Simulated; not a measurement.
## MnIr, one cell by several methods

```yaml
crystal:
  lattice:
    - [2.66295, 0.00000, 0.00000]
    - [0.00000, 2.66295, 0.00000]
    - [0.00000, 0.00000, 3.66445]
  atoms:
    - { symbol: Mn, position: [0.50000, 0.50000, 0.50000] }
    - { symbol: Ir, position: [0.01127, 0.00000, 0.00000] }
```

Atoms are numbered in the order listed.

Structure from Materials Project entry mp-2728 (possibly hypothetical), not relaxed further. The listed cell was then made from it by scaling, straining or moving an atom.

The magnetic state is the one reached from the start moments; no search over orders was made, so it needn't be the ground state.

Spin–orbit coupling is left out, though it moves levels of the heavy atoms by tenths of an eV or more.

Methods: DFT, PBEsol, PAW with the program's default frozen-core files, scalar-relativistic; DFT, PBEsol, all-electron PAW with datasets made for the crystal, scalar-relativistic; DFT, PBEsol, all-electron LAPW, scalar-relativistic.

For PAW: a Γ-centred 15×15×11 k mesh, Fermi–Dirac smearing of 0.03 eV, cutoff 420 eV, spin-polarised from start moments Mn1 4 μB; the PAW files were made with PBE, and the program remakes their frozen cores for this functional. The crystal-made all-electron datasets (AE datasets) take a cutoff of 300 eV at this cell. LAPW targets a basis error of 1 meV/atom. The runs share mesh, smearing and spin set-up. Plane-wave (PAW) pressures include the program's estimate of the Pulay term.

Stress and pressure are positive in compression.

The change that made this cell: atom 2 (Ir) moved by (0.0300, 0.0000, 0.0000) Å.

Spin–orbit coupling is left out, which moves gradients at and beside heavy atoms by some per cent and at worst by a factor of two.

In a metal, gradients converge slowly with the k mesh: the values move by tens of per cent from one mesh to another, at times in sign, so only the comparison on one mesh counts.

```tsv
quantity	PAW	AE datasets	LAPW
pressure (GPa)	-12.29	-12.26	-12.26
stress xx (GPa)	-12.44	-12.41	-12.42
stress yy (GPa)	-12.50	-12.47	-12.47
stress zz (GPa)	-11.92	-11.89	-11.89
force on Mn1, x (eV/Å)	0.123	0.124	0.124
force on Ir2, x (eV/Å)	-0.123	-0.124	-0.124
moment of the cell (μB)	1.218	1.218	1.218
field gradient Vzz at Ir2 (10²¹ V/m²)	6.31	6.15	–
```

PAW's pressure differs from the LAPW value by -0.03 GPa.

Cost: 3 timed runs behind this (inputs of 2 atoms) took 45 s to 6 min of wall time each, on one thread of Intel Xeon Platinum 8375C (Ice Lake). Launch command: `dft run input.yaml --threads 1 --pin off --max-ram 3072MiB --backend cpu --events-out ev --progress --plain --runs-dir out`. The hosts were shared with other jobs. The program was a development build.
